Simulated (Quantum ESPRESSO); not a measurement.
# GaAs (P6_3mc) in Quantum ESPRESSO: band structure with LDA

Aim: the band structure of GaAs with LDA.

Everything below comes from runs of Quantum ESPRESSO 7.5. Logs are shortened: lines on timing, memory, paths and dates and some standing lists are left out, and cuts for length are marked.

### 1 Starting point

Symmetry: P6_3mc, No. 186, hexagonal system. Conventional cell: a = 3.994 Å, b = 3.994 Å, c = 6.586 Å, α = 90.00°, β = 90.00°, γ = 120.00°. As (site symmetry 3m) has 4 Ga at 2.45 to 2.46 Å as nearest neighbours. Ga (site symmetry 3m) is surrounded by 4 As at 2.45 to 2.46 Å.

Measurements of this composition are mostly on another form, of space group No. 216.

### 2 Band structure, LDA

pw.in

```
&CONTROL
  calculation = 'scf'
  prefix = 'pwscf'
  outdir = './tmp'
  pseudo_dir = './pseudo'
  tprnfor = .true.
  tstress = .true.
  disk_io = 'low'
/
&SYSTEM
  ibrav = 0
  nat = 4
  ntyp = 2
  ecutwfc = 80
  nbnd = 38
  occupations = 'smearing'
  smearing = 'fd'
  degauss = 0.00367493
/
&ELECTRONS
  conv_thr = 8d-10
  electron_maxstep = 120
  mixing_beta = 0.5
/
ATOMIC_SPECIES
As    74.9216 As.upf
Ga    69.7230 Ga.upf
CELL_PARAMETERS angstrom
   3.9935904432    0.0000000000    0.0000000000
  -1.9967952216    3.4585507761    0.0000000000
   0.0000000000    0.0000000000    6.5861091900
ATOMIC_POSITIONS angstrom
As     1.9967952218    1.1528502586    5.7563641512
As    -0.0000000002    2.3057005175    2.4633095562
Ga     1.9967952218    1.1528502586    3.2929498759
Ga    -0.0000000002    2.3057005175    6.5860044709
K_POINTS automatic
8 8 4 0 0 0
```

bands.in

```
&CONTROL
  calculation = 'bands'
  prefix = 'pwscf'
  outdir = './tmp'
  pseudo_dir = './pseudo'
  disk_io = 'low'
  verbosity = 'high'
/
&SYSTEM
  ibrav = 0
  nat = 4
  ntyp = 2
  ecutwfc = 80
  nbnd = 38
  occupations = 'smearing'
  smearing = 'fd'
  degauss = 0.00367493
/
&ELECTRONS
  conv_thr = 1d-08
  electron_maxstep = 120
  mixing_beta = 0.5
  diago_full_acc = .true.
/
ATOMIC_SPECIES
As    74.9216 As.upf
Ga    69.7230 Ga.upf
CELL_PARAMETERS angstrom
   3.9935904432    0.0000000000    0.0000000000
  -1.9967952216    3.4585507761    0.0000000000
   0.0000000000    0.0000000000    6.5861091900
ATOMIC_POSITIONS angstrom
As     1.9967952218    1.1528502586    5.7563641512
As    -0.0000000002    2.3057005175    2.4633095562
Ga     1.9967952218    1.1528502586    3.2929498759
Ga    -0.0000000002    2.3057005175    6.5860044709
K_POINTS crystal
60
 0.0000000000  0.0000000000  0.0000000000 1
 0.0625000000  0.0000000000  0.0000000000 1
 0.1250000000  0.0000000000  0.0000000000 1
 0.1875000000  0.0000000000  0.0000000000 1
 0.2500000000  0.0000000000  0.0000000000 1
 0.3125000000  0.0000000000  0.0000000000 1
 0.3750000000  0.0000000000  0.0000000000 1
 0.4375000000  0.0000000000  0.0000000000 1
 0.5000000000  0.0000000000  0.0000000000 1
 0.4583333333  0.0833333333  0.0000000000 1
 0.4166666667  0.1666666667  0.0000000000 1
 0.3750000000  0.2500000000  0.0000000000 1
 0.3333333333  0.3333333333  0.0000000000 1
 0.2962962963  0.2962962963  0.0000000000 1
 0.2592592593  0.2592592593  0.0000000000 1
 0.2222222222  0.2222222222  0.0000000000 1
 0.1851851852  0.1851851852  0.0000000000 1
 0.1481481481  0.1481481481  0.0000000000 1
 0.1111111111  0.1111111111  0.0000000000 1
 0.0740740741  0.0740740741  0.0000000000 1
 0.0370370370  0.0370370370  0.0000000000 1
 0.0000000000  0.0000000000  0.0000000000 1
 0.0000000000  0.0000000000  0.1250000000 1
 0.0000000000  0.0000000000  0.2500000000 1
 0.0000000000  0.0000000000  0.3750000000 1
 0.0000000000  0.0000000000  0.5000000000 1
 0.0625000000  0.0000000000  0.5000000000 1
 0.1250000000  0.0000000000  0.5000000000 1
 0.1875000000  0.0000000000  0.5000000000 1
 0.2500000000  0.0000000000  0.5000000000 1
 0.3125000000  0.0000000000  0.5000000000 1
 0.3750000000  0.0000000000  0.5000000000 1
 0.4375000000  0.0000000000  0.5000000000 1
 0.5000000000  0.0000000000  0.5000000000 1
 0.4666666667  0.0666666667  0.5000000000 1
 0.4333333333  0.1333333333  0.5000000000 1
 0.4000000000  0.2000000000  0.5000000000 1
 0.3666666667  0.2666666667  0.5000000000 1
 0.3333333333  0.3333333333  0.5000000000 1
 0.3030303030  0.3030303030  0.5000000000 1
 0.2727272727  0.2727272727  0.5000000000 1
 0.2424242424  0.2424242424  0.5000000000 1
 0.2121212121  0.2121212121  0.5000000000 1
 0.1818181818  0.1818181818  0.5000000000 1
 0.1515151515  0.1515151515  0.5000000000 1
 0.1212121212  0.1212121212  0.5000000000 1
 0.0909090909  0.0909090909  0.5000000000 1
 0.0606060606  0.0606060606  0.5000000000 1
 0.0303030303  0.0303030303  0.5000000000 1
 0.0000000000  0.0000000000  0.5000000000 1
 0.5000000000  0.0000000000  0.5000000000 1
 0.5000000000  0.0000000000  0.3750000000 1
 0.5000000000  0.0000000000  0.2500000000 1
 0.5000000000  0.0000000000  0.1250000000 1
 0.5000000000  0.0000000000  0.0000000000 1
 0.3333333333  0.3333333333  0.0000000000 1
 0.3333333333  0.3333333333  0.1250000000 1
 0.3333333333  0.3333333333  0.2500000000 1
 0.3333333333  0.3333333333  0.3750000000 1
 0.3333333333  0.3333333333  0.5000000000 1
```

Potentials or basis: PseudoDojo 0.4.1 SR LDA standard.

Started as:

```sh
OMP_NUM_THREADS=1 pw.x -in pw.in > pw.out
OMP_NUM_THREADS=1 pw.x -in bands.in > bands.out
```

pw.out:

```text
This program is part of the open-source Quantum ESPRESSO suite
     for quantum simulation of materials; please cite
         "P. Giannozzi et al., J. Phys.:Condens. Matter 21 395502 (2009);
         "P. Giannozzi et al., J. Phys.:Condens. Matter 29 465901 (2017);
         "P. Giannozzi et al., J. Chem. Phys. 152 154105 (2020);
     in publications or presentations arising from this work. More details at

     Message from routine setup:
     using ibrav=0 with symmetry is DISCOURAGED, use correct ibrav instead

     G-vector sticks info
     --------------------
     sticks:   dense  smooth     PW     G-vecs:    dense   smooth      PW
     Sum        1261    1261    361                59363    59363    9001

     Using Slab Decomposition

     bravais-lattice index     =            0
     lattice parameter (alat)  =       7.5468  a.u.
     unit-cell volume          =     613.8796 (a.u.)^3
     number of atoms/cell      =            4
     number of atomic types    =            2
     number of electrons       =        56.00
     number of Kohn-Sham states=           38
     kinetic-energy cutoff     =      80.0000  Ry
     charge density cutoff     =     320.0000  Ry
     scf convergence threshold =      8.0E-10
     mixing beta               =       0.5000
     number of iterations used =            8  plain     mixing
     Exchange-correlation= SLA  PW   NOGX NOGC
                           (   1   4   0   0   0   0   0)

     celldm(1)=   7.546792  celldm(2)=   0.000000  celldm(3)=   0.000000
     celldm(4)=   0.000000  celldm(5)=   0.000000  celldm(6)=   0.000000

     crystal axes: (cart. coord. in units of alat)
               a(1) = (   1.000000   0.000000   0.000000 )
               a(2) = (  -0.500000   0.866025   0.000000 )
               a(3) = (   0.000000   0.000000   1.649170 )

     reciprocal axes: (cart. coord. in units 2 pi/alat)
               b(1) = (  1.000000  0.577350 -0.000000 )
               b(2) = (  0.000000  1.154701  0.000000 )
               b(3) = (  0.000000 -0.000000  0.606366 )

     PseudoPot. # 1 for As read from file:
     As.upf
     Pseudo is Norm-conserving + core correction, Zval = 15.0
     Generated using ONCVPSP code by D. R. Hamann
     Using radial grid of 1326 points,  6 beta functions with:
                l(1) =   0
                l(2) =   0
                l(3) =   1
[... 29 lines left out ...]

     number of k points=    30  Fermi-Dirac smearing, width (Ry)=  0.0037
                       cart. coord. in units 2pi/alat
        k(    1) = (   0.0000000   0.0000000   0.0000000), wk =   0.0078125
        k(    2) = (   0.0000000   0.0000000   0.1515914), wk =   0.0156250
        k(    3) = (   0.0000000   0.0000000  -0.3031828), wk =   0.0078125
        k(    4) = (   0.0000000   0.1443376   0.0000000), wk =   0.0468750
        k(    5) = (   0.0000000   0.1443376   0.1515914), wk =   0.0937500
        k(    6) = (   0.0000000   0.1443376  -0.3031828), wk =   0.0468750
[... 22 lines left out ...]
        k(   29) = (   0.2500000   0.5773503   0.1515914), wk =   0.0937500
        k(   30) = (   0.2500000   0.5773503  -0.3031828), wk =   0.0468750

     Dense  grid:    59363 G-vectors     FFT dimensions: (  45,  45,  72)

     Initial potential from superposition of free atoms

     starting charge      55.9955, renormalised to      56.0000
     Starting wfcs are   36 randomized atomic wfcs +    2 random wfcs

     Self-consistent Calculation

     iteration #  1     ecut=    80.00 Ry     beta= 0.50
     Davidson diagonalization with overlap
     ethr =  1.00E-02,  avg # of iterations =  4.7

     Threshold (ethr) on eigenvalues was too large:
     Diagonalizing with lowered threshold

     Davidson diagonalization with overlap
     ethr =  1.66E-04,  avg # of iterations =  4.2

     total energy              =    -729.43404023 Ry
     estimated scf accuracy    <       0.09336446 Ry
[... 43 lines left out ...]
     iteration #  8     ecut=    80.00 Ry     beta= 0.50
     Davidson diagonalization with overlap
     ethr =  1.20E-11,  avg # of iterations =  2.7

     End of self-consistent calculation

          k = 0.0000 0.0000 0.0000 (  7475 PWs)   bands (ev):

   -26.9256 -26.9254 -26.9220 -26.9220 -26.9215 -26.9215 -26.9127 -26.9127
   -26.9121 -26.9121  -6.5852  -6.5092  -6.5067  -6.5067  -6.4944  -6.4944
    -6.4391  -6.4391  -6.4271  -6.4271  -4.3566  -2.6387   1.7264   7.2385
     7.2385   8.2969   8.4855   8.4855   8.7223   9.0435  11.9263  11.9263
    12.2868  13.8406  13.8406  15.5137  16.5474  16.5474
[... 83 lines left out ...]
   -26.9250 -26.9250 -26.9219 -26.9219 -26.9213 -26.9213 -26.9125 -26.9125
   -26.9116 -26.9116  -6.5935  -6.5935  -6.4835  -6.4835  -6.4799  -6.4799
    -6.4410  -6.4410  -6.4281  -6.4281  -2.5804  -2.5804   2.2324   2.2324
     6.1203   6.1203   6.5422   6.5422   9.8775   9.8775  11.7209  11.7209
    15.1072  15.1072  16.1855  16.1855  17.6340  17.6340

          k = 0.0000-0.5774 0.0000 (  7412 PWs)   bands (ev):

   -26.9249 -26.9248 -26.9222 -26.9218 -26.9216 -26.9208 -26.9126 -26.9123
   -26.9117 -26.9112  -6.6153  -6.5892  -6.4896  -6.4892  -6.4668  -6.4636
    -6.4511  -6.4408  -6.4302  -6.4205  -2.6620  -1.8862   1.5600   2.5802
     4.3540   5.7636   6.0476   7.2625   9.7010  10.6514  12.1906  13.0057
    13.9570  14.4279  16.4026  17.2395  18.4220  18.9510

          k = 0.0000-0.5774 0.1516 (  7406 PWs)   bands (ev):

   -26.9249 -26.9248 -26.9221 -26.9218 -26.9215 -26.9209 -26.9126 -26.9124
   -26.9117 -26.9113  -6.6107  -6.5921  -6.4882  -6.4855  -6.4709  -6.4696
    -6.4475  -6.4390  -6.4292  -6.4225  -2.5553  -2.0016   1.5092   2.2189
     4.9933   5.9308   6.5188   6.9646   9.6877   9.8381  12.0775  12.5445
    13.6562  14.4476  17.2223  17.8444  18.8954  19.0897

          k = 0.0000-0.5774-0.3032 (  7416 PWs)   bands (ev):

   -26.9250 -26.9250 -26.9219 -26.9219 -26.9212 -26.9212 -26.9125 -26.9125
   -26.9115 -26.9115  -6.6005  -6.6005  -6.4821  -6.4821  -6.4771  -6.4771
    -6.4411  -6.4411  -6.4264  -6.4264  -2.2843  -2.2843   1.6966   1.6966
     6.2635   6.2635   6.3886   6.3886   9.6416   9.6416  11.3380  11.3380
    15.2561  15.2561  16.3981  16.3981  19.1589  19.1589
[... 115 lines left out ...]
   -26.9248 -26.9248 -26.9217 -26.9217 -26.9214 -26.9214 -26.9121 -26.9121
   -26.9118 -26.9118  -6.5993  -6.5993  -6.4799  -6.4799  -6.4779  -6.4779
    -6.4385  -6.4385  -6.4327  -6.4327  -2.0869  -2.0869   1.7170   1.7170
     4.7824   4.7824   6.6936   6.6936  10.4130  10.4130  13.1766  13.1766
    13.9018  13.9018  16.1392  16.1392  17.2041  17.2041

     the Fermi energy is     8.6248 ev

!    total energy              =    -729.44429870 Ry
     estimated scf accuracy    <          6.7E-10 Ry
     smearing contrib. (-TS)   =      -0.00002564 Ry
     internal energy E=F+TS    =    -729.44427306 Ry

     The total energy is F=E-TS. E is the sum of the following terms:
     one-electron contribution =    -388.78227374 Ry
     hartree contribution      =     230.44385794 Ry
     xc contribution           =    -175.81936575 Ry
     ewald contribution        =    -395.28649151 Ry

     convergence has been achieved in   8 iterations

     Forces acting on atoms (cartesian axes, Ry/au):

     atom    1 type  1   force =    -0.00000000    0.00000000   -0.00000519
     atom    2 type  1   force =     0.00000000    0.00000000   -0.00000519
     atom    3 type  2   force =    -0.00000000    0.00000000    0.00000519
     atom    4 type  2   force =     0.00000000    0.00000000    0.00000519

     Total force =     0.000010     Total SCF correction =     0.000068
     SCF correction compared to forces is large: reduce conv_thr to get better values

     Computing stress (Cartesian axis) and pressure

          total   stress  (Ry/bohr**3)                   (kbar)     P=      -25.66
  -0.00017238   0.00000000   0.00000000          -25.36        0.00        0.00
   0.00000000  -0.00017238   0.00000000            0.00      -25.36        0.00
  -0.00000000  -0.00000000  -0.00017853           -0.00       -0.00      -26.26

=------------------------------------------------------------------------------=
   JOB DONE.
=------------------------------------------------------------------------------=
```

Run time: 5.3 min. Hardware: 1 thread of Arm Neoverse V1, shared host; peak memory 0.32 GiB.

What came out:

| Quantity | Value |
| --- | --- |
| Free energy | -9924.5953 eV |
| Pressure | -2.6 GPa |
| Band gap on the k mesh | 0.24 eV, direct |
| Band gap along the path | 0.24 eV, direct |

Stress tensor (GPa, compression positive):
```
-2.54  0.00  0.00
 0.00 -2.54  0.00
 0.00  0.00 -2.63
```

Levels at the corners of the path, in eV from the valence-band top:
```tsv
point	band 25	band 26	band 27	band 28	band 29	band 30	band 31	band 32
Γ	-1.25	-0.19	0.00	0.00	0.24	0.56	3.44	3.44
M	-4.13	-2.72	-2.44	-1.22	1.22	2.17	3.71	4.52
K	-4.56	-3.08	-3.08	-2.84	2.13	4.61	4.61	6.18
Γ	-1.25	-0.19	0.00	0.00	0.24	0.56	3.44	3.44
A	-0.71	-0.71	-0.71	-0.71	1.29	1.29	4.26	4.26
L	-2.22	-2.22	-2.10	-2.10	1.16	1.16	2.85	2.85
H	-3.87	-3.87	-1.75	-1.75	1.94	1.94	4.64	4.64
A	-0.71	-0.71	-0.71	-0.71	1.29	1.29	4.26	4.26
L	-2.22	-2.22	-2.10	-2.10	1.16	1.16	2.85	2.85
M	-4.13	-2.72	-2.44	-1.22	1.22	2.17	3.71	4.52
K	-4.56	-3.08	-3.08	-2.84	2.13	4.61	4.61	6.18
H	-3.87	-3.87	-1.75	-1.75	1.94	1.94	4.64	4.64
```
